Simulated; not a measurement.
# PtS (P4_2/mmc): band structure with HSE03

Aim: the band structure of PtS with HSE03.

Everything below comes from runs of the program. Logs are shortened: lines on timing, memory, paths and dates and some standing lists are left out, and cuts for length are marked.

## Step 1: Starting point

Symmetry: P4_2/mmc, No. 131, tetragonal system. The conventional cell has a = 3.494 Å, b = 3.494 Å, c = 6.116 Å, α = 90.00°, β = 90.00°, γ = 90.00°. Pt (site symmetry mmm) has 4 S at 2.32 Å as nearest neighbours. S (site symmetry -4m2) has 4 Pt at 2.32 Å as nearest neighbours.

The cell comes from a database or a generator and needn't be the stable form of this composition.

## Step 2: Band structure, HSE03

Input file input.yaml:

```yaml
crystal:
  lattice:
    - [3.49446173, 0.0, 0.0]
    - [0.0, 3.49446173, 0.0]
    - [0.0, 0.0, 6.11629389]
  atoms:
    - { symbol: Pt, position: [0.0, 0.5, 0.0] }
    - { symbol: Pt, position: [0.5, 0.0, 0.5] }
    - { symbol: S, position: [0.0, 0.0, 0.25] }
    - { symbol: S, position: [0.0, 0.0, 0.75] }
hamiltonian:
  xc: { exchange: pbe, correlation: pbe, exx: { coeff: 0.25, omega: 0.3 } }
  pseudopotentials: { kind: paw }
kpoints:
  mp_grid: { grid: [4, 4, 3] }
  band_path:
    path:
      - [[0.0, 0.0, 0.0], [0.0, 0.5, 0.0], [0.5, 0.5, 0.0], [0.0, 0.0, 0.0], [0.0, 0.0, 0.5], [0.0, 0.5, 0.5], [0.5, 0.5, 0.5], [0.0, 0.0, 0.5]]
      - [[0.0, 0.5, 0.0], [0.0, 0.5, 0.5]]
      - [[0.5, 0.5, 0.0], [0.5, 0.5, 0.5]]
    npoints: 4
scf:
  occupations: { method: fermi_dirac, width: 0.05 }
  n_extra_bands: 10
output:
  forces: true
  stress: true
  eigenvalues: true
  fatbands: false
  write_density: true
  write_potential: true
  elf: true
  volumetric_format: npy
```

Potentials or basis: built-in PAW.

On the command line:

```
dft run input.yaml --threads 2 --pin off --max-ram 5632MiB --backend cpu --events-out ev --progress --plain --runs-dir out
```

The log of the run:

```text
Warning: output.stress: scf.convergence.dr2_threshold = 1e-7 eV (the SCF's general default) is looser than the 4e-10 eV advised for a printed stress (1e-10 eV for each atom of the cell: 4). What an SCF threshold leaves in a stress goes as its square root, and in the free energy as the threshold itself, and one threshold admits the most on a small cell: of the crystals measured, under no hybrid functional and no lock of the moments, on runs that ended without the residual-converged pass, on stresses that held no estimate of that error, the worst erred by over 100 MPa in a component at 1e-7 eV an atom and by under 5 at 1e-10. Set scf.convergence.dr2_threshold to 4e-10 eV or tighter. The threshold is an SCF's pass mark: one that does not reach it within its budget of iterations ends unconverged, or closes short of it on a stop that the run arms, and scf.convergence.dr2_threshold's page says what that costs each kind of run
Warning: output.stress: scf.exx.energy_threshold = 1e-6 eV is looser than the 4e-8 eV advised for a stress under a hybrid functional (1e-8 eV for each atom of the cell: 4). Every SCF of the exchange loop can meet its threshold on dr2 while the loop round them stops early: no threshold on dr2 bounds what that leaves in the stress. Set scf.exx.energy_threshold to 4e-8 eV or tighter. The threshold is the loop's pass mark: a loop that does not reach it within its budget of cycles ends unconverged, and scf.exx.energy_threshold's page has the law
Warning: RAYON_NUM_THREADS=2 ignored (pool sized by the plan → 2); use --threads N
scf.n_extra_bands = 10 over 24 filled bands (N_el = 48.0): the run solves 34 bands
Engine: dft, x86_64-unknown-linux-gnu
Pseudopotentials: kind: paw
Pseudopotential: Pt, paw, valence charge 18, recommended cutoff 420 eV (normal), Pt.paw
Pseudopotential: S, paw, valence charge 6, recommended cutoff 420 eV (normal), S.paw
Functional definition: unnamed
  parameter a_1 = 0.25
  parameter omega_1 = 0.3/angstrom
  exchange = pbe_x + (-a_1)*pbe_x_sr(omega_1) + a_1*exact_x_sr(omega_1)
  correlation = pbe_c
Crystal: 4 atoms, lattice volume = 74.688 Å³
Basis set: ecut = 420 eV, 1449 PW (Γ), exchange–correlation on 48×48×90 points (8 copies of the dense FFT grid, shifted against one another)
Bands: 34, of which v1, the nominal top of the filled ones, is band 24 counted from 1 (23 counted from 0)
Symmetry: 16 space group operations
Space group: P42/mmc (ITA 131), of the structure as read, at distance tolerance 4.2e-5 Å
k-points: 12 of 48
Non-local potential: Pt, projectors of the file, l = 0: 3, l = 1: 2, l = 2: 2, l = 3: 1
Non-local potential: S, projectors of the file, l = 0: 2, l = 1: 2, l = 2: 2
PAW form: soft (Blöchl's): semilocal exchange-correlation on the pseudo side does not see the compensation charge
PAW frozen core: Pt, regenerated for the run's functional, and the local potential with it (the file was generated under x = pbe(κ = 0.804, μ = 0.2195149727645171), c = pbe(β = 0.06672455060314922))
PAW frozen core: S, regenerated for the run's functional, and the local potential with it (the file was generated under x = pbe(κ = 0.804, μ = 0.2195149727645171), c = pbe(β = 0.06672455060314922))
PAW one-centre angular grid: Pt, 590 points (default); XC on 64 Gauss nodes
PAW one-centre angular grid: S, 110 points (default); XC on 64 Gauss nodes
Initial density: superposition of atomic densities (neutral atoms: chi_scale 0, normalization atom), corrected by the library's trained network
Initial wavefunctions: pseudopotential atomic-orbital guess
Functional: x = pbe(κ = 0.804, μ = 0.2195149727645171), c = pbe(β = 0.06672455060314922), warm-up for x = pbe(κ = 0.804, μ = 0.2195149727645171) + 0.25 (exact − pbe) at short range (hse, ω = 0.3 Å⁻¹), c = pbe(β = 0.06672455060314922)
SCF iter   1: F=—  HF=-26851.870557 eV  |F-HF|=—  |Δ(HF+E_count)|=         —  Δρ=5.82e-3  dr2=2.62e-2  ethr=1.77e-3  ⟨swp⟩=10.3  Hψ=1933  notcnv=0
preconditioner: auto → none  [insulator: Δε(μ)=0.499 eV  Ē_g=11.410 eV  σ=0.050 eV  W_gap=0.98  n_scr=16 (ndim 8)  ℏωp=24.3 eV  f_vac=0.014  D(μ)=0.02/eV (n_scr^D=0)]
SCF iter   2: F=—  HF=-26851.868409 eV  |F-HF|=—  |Δ(HF+E_count)|=   2.15e-3  Δρ=3.66e-3  dr2=1.47e-2  ethr=5.45e-5  ⟨swp⟩=3.8  Hψ=1126  notcnv=0  defer=1
iter 3 solved again at ethr=7.84e-7 eV; its pass at ethr=3.06e-5 eV (dr2=3.77e-4 eV) is discarded
SCF iter   3: F=—  HF=-26851.865103 eV  |F-HF|=—  |Δ(HF+E_count)|=   3.31e-3  Δρ=1.10e-3  dr2=3.84e-4  ethr=7.84e-7  ⟨swp⟩=3.2  Hψ=1604  notcnv=0  defer=1
SCF iter   4: F=—  HF=-26851.865476 eV  |F-HF|=—  |Δ(HF+E_count)|=   3.72e-4  Δρ=3.24e-4  dr2=2.47e-5  ethr=7.84e-7  ⟨swp⟩=3.1  Hψ=811  notcnv=0  defer=1
SCF iter   5: F=-26851.865543 eV  HF=-26851.865542 eV  |F-HF|=8.59e-7  |Δ(HF+E_count)|=   6.69e-5  Δρ=3.11e-5  dr2=3.42e-7  ethr=5.14e-8  ⟨swp⟩=3.0  Hψ=878  notcnv=0
SCF 1 stopped early in 5 iterations: F = -26851.865543 eV  dr2 = 3.42e-7
Initial density: handed on by an earlier stage of this run
Initial wavefunctions: those handed on with the density
Functional: x = pbe(κ = 0.804, μ = 0.2195149727645171) + 0.25 (exact − pbe) at short range (hse, ω = 0.3 Å⁻¹), c = pbe(β = 0.06672455060314922)
Exchange kernel: α = 0.2500, screened, ω = 0.3000 Å⁻¹, Wigner–Seitz truncation, v(0) = 502.1718 eV·Å³, q-mesh 4×4×3, nearest image of the exchange supercell L = 13.98 Å, pair-density grid 18×18×30, without the augmentation charges, whose exchange is taken in its separable form by FFT convolution over the k-point mesh (sized by the pseudopotential files, 24×24×45 at the most), smooth part of the exact exchange by density-matrix convolution
Frozen-core exchange: fock
SCF iter   1: F=—  HF=-26857.769786 eV  |F-HF|=—  |Δ(HF+E_count)|=         —  Δρ=1.13e-2  dr2=9.00e-2  ethr=7.13e-9  ⟨swp⟩=9.8  Hψ=2510  notcnv=0
preconditioner: auto → none  [insulator: Δε(μ)=1.461 eV  Ē_g=12.891 eV  σ=0.050 eV  W_gap=1.00  n_scr=16 (ndim 8)  ℏωp=24.3 eV  f_vac=0.012  D(μ)=0.00/eV (n_scr^D=0)]
SCF iter   2: F=—  HF=-26857.753545 eV  |F-HF|=—  |Δ(HF+E_count)|=   1.62e-2  Δρ=7.37e-3  dr2=4.38e-2  ethr=7.13e-9  ⟨swp⟩=6.4  Hψ=2043  notcnv=0
SCF iter   3: F=—  HF=-26857.744576 eV  |F-HF|=—  |Δ(HF+E_count)|=   8.97e-3  Δρ=3.20e-3  dr2=4.98e-3  ethr=7.13e-9  ⟨swp⟩=5.8  Hψ=1768  notcnv=0
SCF iter   4: F=—  HF=-26857.765515 eV  |F-HF|=—  |Δ(HF+E_count)|=   2.09e-2  Δρ=1.83e-3  dr2=9.20e-4  ethr=7.13e-9  ⟨swp⟩=5.5  Hψ=1705  notcnv=0
SCF iter   5: F=—  HF=-26857.765216 eV  |F-HF|=—  |Δ(HF+E_count)|=   2.98e-4  Δρ=2.07e-4  dr2=8.85e-5  ethr=7.13e-9  ⟨swp⟩=4.6  Hψ=1234  notcnv=0
SCF iter   6: F=—  HF=-26857.765731 eV  |F-HF|=—  |Δ(HF+E_count)|=   5.15e-4  Δρ=3.41e-4  dr2=3.50e-5  ethr=7.13e-9  ⟨swp⟩=5.0  Hψ=1275  notcnv=0
SCF iter   7: F=-26857.765720 eV  HF=-26857.765720 eV  |F-HF|=2.44e-7  |Δ(HF+E_count)|=   1.15e-5  Δρ=3.96e-5  dr2=3.30e-6  ethr=7.13e-9  ⟨swp⟩=3.2  Hψ=995  notcnv=0
SCF 2 stopped early in 7 iterations: F = -26857.765720 eV  dr2 = 3.30e-6
hybrid outer 1: dexx = +2.542e-2 eV, tail = 7.56e-5 eV
Exchange kernel: α = 0.2500, screened, ω = 0.3000 Å⁻¹, Wigner–Seitz truncation, v(0) = 502.1718 eV·Å³, q-mesh 4×4×3, nearest image of the exchange supercell L = 13.98 Å, pair-density grid 18×18×30, without the augmentation charges, whose exchange is taken in its separable form by FFT convolution over the k-point mesh (sized by the pseudopotential files, 24×24×45 at the most), smooth part of the exact exchange by density-matrix convolution
Frozen-core exchange: fock
SCF iter   1: F=—  HF=-26857.765578 eV  |F-HF|=—  |Δ(HF+E_count)|=         —  Δρ=1.27e-4  dr2=4.00e-6  ethr=7.87e-7  ⟨swp⟩=3.8  Hψ=997  notcnv=0
preconditioner: auto → none  [insulator: Δε(μ)=1.540 eV  Ē_g=12.862 eV  σ=0.050 eV  W_gap=1.00  n_scr=16 (ndim 8)  ℏωp=24.3 eV  f_vac=0.015  D(μ)=0.00/eV (n_scr^D=0)]
SCF iter   2: F=—  HF=-26857.765581 eV  |F-HF|=—  |Δ(HF+E_count)|=   3.65e-6  Δρ=3.90e-5  dr2=2.52e-7  ethr=6.31e-9  ⟨swp⟩=3.2  Hψ=784  notcnv=0
SCF iter   3: F=—  HF=-26857.765582 eV  |F-HF|=—  |Δ(HF+E_count)|=   1.16e-7  Δρ=1.51e-5  dr2=3.58e-8  ethr=5.03e-10  ⟨swp⟩=3.3  Hψ=866  notcnv=0
SCF iter   4: F=-26857.765582 eV  HF=-26857.765582 eV  |F-HF|=2.78e-9  |Δ(HF+E_count)|=   7.22e-9  Δρ=7.47e-6  dr2=8.41e-9  ethr=7.11e-11  ⟨swp⟩=2.8  Hψ=813  notcnv=0
SCF 3 converged in 4 iterations: F = -26857.765582 eV  dr2 = 8.41e-9
  Residual-converged pass: ⟨swp⟩=3.0  Hψ=832  notcnv=0  max |occ|·‖R‖ = 2.4e-6 eV (tolerance 2.4e-6 eV)  dr2=8.37e-9  dr2_onsite=1.43e-9  max |Δocc| = 3.4e-16
hybrid outer 2: dexx = +1.670e-6 eV, tail = 7.95e-8 eV, Δε = 3.17e-3 eV (about 9.21e-5 eV left of the loop's levels)
NSCF: frozen V_eff on 39 k-points
hybrid SCF converged: 2 outer / 11 inner (+5 warm-up), last move |dexx| = 1.67e-6 eV, tail = 7.95e-8 eV
Stability not checked: this state was not tested for a lower state beside it, because the functional holds exact exchange (a hybrid, or Hartree-Fock), whose exchange loop this test does not read (fock_operator; see scf.lower_state_search)
Free energy (F): -26857.765578 eV
Frozen-core exchange: fock
Harris-Foulkes:  -26857.765578 eV  (|F-HF|=2.78e-9)
Internal energy: -26857.765578 eV  (E = F + TS)
E sigma→0 (E₀):  -26857.765578 eV
Entropy (-TS):   -0.000000 eV (-0.000 meV/atom)
Fermi energy:    12.331795 eV
--- Per-component energies (eV) ---
  E_band       = -673.914567
  E_kinetic    = 1495.012867
  E_local      = -4870.568588  (includes V_loc(G=0)·N_el)
  E_nonlocal   = 458.518599
  E_hartree    = 1854.581050
  E_xc         = -581.564746
  E_vxc        = -627.555306  (∫ρ·V_xc dr)
  E_exx        = -142.784576  (= α·E_x^exact, valence–valence)
  E_paw        = -20109.153354  (= ΣΔE_a)
  E_vpaw       = -552.914966  (= ΣTr[D̂ρ^β])
  E_aug_tail   = 0.000384  (compensation charges beyond the density's cutoff)
  E_ewald      = -4957.556901
  E_core_change = -4.250312  (= ΣΔE_core)
  E_smearing   = -0.000000  (= −TS)
  E_closure    = -0.000000  (closes the sum)
  Σ components = -26857.765578   (vs F -26857.765578, Δ=-3.64e-12)
--- Forces (eV/Å), atoms counted from 1 ---
  atom   1  Pt     0.00000000     0.00000000     0.00000000
  atom   2  Pt     0.00000000    -0.00000000     0.00000000
  atom   3  S      0.00000000     0.00000000    -0.00000000
  atom   4  S      0.00000000     0.00000000     0.00000000
  max |Σ_I F_I| component: 1.67e-16 eV/Å
--- Stress (GPa, compression-positive) ---
        0.442085       0.000000       0.000000
        0.000000       0.442085       0.000000
        0.000000       0.000000      -1.764996
  P = ⅓ Tr σ = -0.2936 GPa (-2.936 kbar)
--- Band table (eV; the first three rows and the last of 12) ---
  k-point 0: bands = ["-90.3533", "-90.3531", "-43.6069", "-43.6069", "-43.5177", "-43.5122", "-42.7822", "-42.7822", "-4.9356", "-2.5869", "2.3098", "5.1426", "5.1426", "6.9442", "7.9307", "8.3950", "8.9235", "8.9235", "9.1770", "9.1947", "9.1947", "9.4881", "9.5862", "10.3686", "16.0330", "16.0330", "16.3173", "17.7945", "19.6729", "19.8815", "20.3007", "20.3007", "22.9097", "23.6454"]
  k-point 1: bands = ["-90.3533", "-90.3532", "-43.6069", "-43.6069", "-43.5162", "-43.5135", "-42.7822", "-42.7822", "-4.5171", "-3.4216", "3.7129", "5.2171", "5.2171", "6.0477", "7.8763", "7.8763", "8.1456", "8.2920", "9.2521", "9.3534", "9.4076", "9.6290", "10.8049", "10.8049", "14.5432", "14.5432", "17.5833", "18.3033", "19.4227", "19.4547", "22.2272", "22.2272", "23.0846", "23.5991"]
  k-point 2: bands = ["-90.3532", "-90.3530", "-43.6178", "-43.6065", "-43.5158", "-43.5118", "-42.7904", "-42.7817", "-4.4961", "-2.7204", "2.9218", "5.2919", "5.3875", "5.8109", "7.4917", "7.8129", "8.4577", "8.6076", "9.0520", "9.1792", "9.3800", "10.0371", "10.6378", "10.6700", "14.9931", "15.6411", "16.2816", "17.3565", "19.1505", "20.7027", "21.2337", "22.1961", "22.8150", "23.4633"]
  k-point 11: bands = ["-90.3528", "-90.3528", "-43.6287", "-43.6268", "-43.5109", "-43.5109", "-42.7978", "-42.7972", "-3.0327", "-2.9306", "4.5905", "4.5905", "5.5659", "5.9281", "6.1575", "6.1575", "8.0782", "8.8216", "8.8767", "8.8767", "10.0615", "10.0615", "11.3896", "11.3896", "13.6345", "14.7133", "15.2895", "16.9028", "18.7080", "18.7080", "21.9123", "21.9123", "22.5424", "23.7375"]
```

Run time: 6.7 min. Hardware: 2 threads of Intel Xeon at 2.50GHz (Skylake/Cascade Lake), shared host; peak memory 0.99 GiB.

What came out:

| Quantity | Value |
| --- | --- |
| Free energy | -26857.7656 eV |
| Pressure | -0.3 GPa |
| Band gap on the k mesh | 1.54 eV, direct |
| Band gap along the path | 1.47 eV, indirect (least direct gap 1.54 eV) |

Levels at the corners of the path, in eV from the valence-band top:
```
point  band 22  band 23  band 24  band 25  band 26  band 27
    Γ    -2.04    -1.94    -1.16     4.50     4.50     4.79
    X    -0.99    -0.49    -0.20     2.24     3.73     3.95
    M    -2.17     0.00     0.00     1.54     2.12     5.55
    Γ    -2.04    -1.94    -1.16     4.50     4.50     4.79
    Z    -2.20    -0.25    -0.25     2.47     2.47     6.79
    R    -1.92    -1.86    -0.56     3.22     4.53     4.73
    A    -1.08    -0.25    -0.25     2.81     2.81     4.22
    Z    -2.20    -0.25    -0.25     2.47     2.47     6.79
    X    -0.99    -0.49    -0.20     2.24     3.73     3.95
    R    -1.92    -1.86    -0.56     3.22     4.53     4.73
    M    -2.17     0.00     0.00     1.54     2.12     5.55
    A    -1.08    -0.25    -0.25     2.81     2.81     4.22
```

Caveat: the k mesh is coarse (spacing up to 0.45 Å⁻¹), so the values aren't converged, least of all with exact exchange; the k mesh misses the band edges, so the gap on the mesh is wider than the one along the path; spin-orbit coupling is left out, which moves the levels of the heavy elements; the PAW data sets come from PBE, with cores solved anew for the run's functional, which leaves a small shift of forces and pressure; the thresholds are loose for stress.
